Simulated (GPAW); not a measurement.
The system is SiRu.

```
Ru Si
1.0
     2.91612    0.00000    0.00000
     0.00000    2.91612    0.00000
     0.00000    0.00000    2.91612
Ru Si
1 1
Direct
  0.00000 0.00000 0.00000
  0.50000 0.50000 0.50000
```

The cell comes from a database or a generator and needn't be the stable form of this composition.

Base run:

```yaml
Program: GPAW 26.7.0
Functional: SCAN
Potentials_or_basis: GPAW PAW data sets (gpaw-data 1.2.1)
Cutoff: 600 eV
Basis: pw
k_mesh: 9 × 9 × 9
Occupations: fermi-dirac, width 0.05 eV
Spin: spin-orbit coupling, no magnetisation
```

Its results: pressure -3.7 GPa.

Q: The run is repeated on the same cell with these changes: functional from SCAN to TASK; band points from 100 to 60. What comes out?

A: Pressure 5.3 GPa.

Caveats: spin-orbit coupling was added after a scalar SCF, so levels and gaps hold it while energy, forces, pressure and moments don't; the PAW data sets were made with another functional, which shifts forces and pressure a little.

Wall times with 2 atoms in the input: SCAN band structure, 1.8 min; TASK band structure, 1.9 min. They ran on one thread of AMD EPYC 7R43 (Zen 3). Each time covers all that its run computed. The hosts were shared with other jobs.
